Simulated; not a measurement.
Stress against strain in Be$_{2}$C

```yaml
crystal:
  lattice:
    - [0.00000, 2.16500, 2.16500]
    - [2.16500, 0.00000, 2.16500]
    - [2.16500, 2.16500, 0.00000]
  atoms:
    - { symbol: Be, position: [0.25000, 0.25000, 0.25000] }
    - { symbol: Be, position: [0.75000, 0.75000, 0.75000] }
    - { symbol: C, position: [0.00000, 0.00000, 0.00000] }
```

Atoms are numbered in the order listed.

The cell comes from COD entry 9009053, which wasn't checked; take it as a given geometry.

All numbers below come from an electronic-structure code, DFT, LDA, all-electron LAPW, scalar-relativistic.

Settings: a Γ-centred 14×14×14 k mesh, Fermi–Dirac smearing of 0.08 eV, basis error target 0.5 meV/atom, no spin polarisation.

The strain is applied along the Cartesian axes of the cell as listed (γ is the engineering shear, twice εxy = εyz = εzx). Fractional coordinates are held (clamped ions).

σ is the change of stress from the unstrained cell, whose pressure is -8.77 GPa (positive in compression); in σ tension is positive, so slopes are stress–strain coefficients at that pressure.

Only quantities that a quadratic follows smoothly over the whole series are listed; rougher ones are left out.

```
      γ  σxy (GPa)
-0.0200      -4.16
 0.0000       0.00
 0.0100       1.99
 0.0200       3.93
```

(1) Fit the series and read off the stiffness at zero strain.

(2) One run, at γ = -0.0100, is withheld. Predict its row.

Results:

(1) Least-squares fits y = p0 + p1 x + p2 x² to the rows give σxy (GPa): p1 = 202, p2 = -280. So C44 (clamped ions) = 202 GPa.

(2) The fits give -2.05; the run gave -2.05.

Time and hardware: 5 timed runs behind this (inputs of 3 atoms) needed 6.9 to 29 s of wall time each (median 27 s), on one thread of Arm Neoverse V1 or Intel Xeon 6975P-C (Granite Rapids). Launch command: `dft run input.yaml --threads 1 --pin off --max-ram 4096MiB --backend cpu --events-out ev --progress --plain --runs-dir out`. The hosts were shared, so the times are rough. The program was a development build.
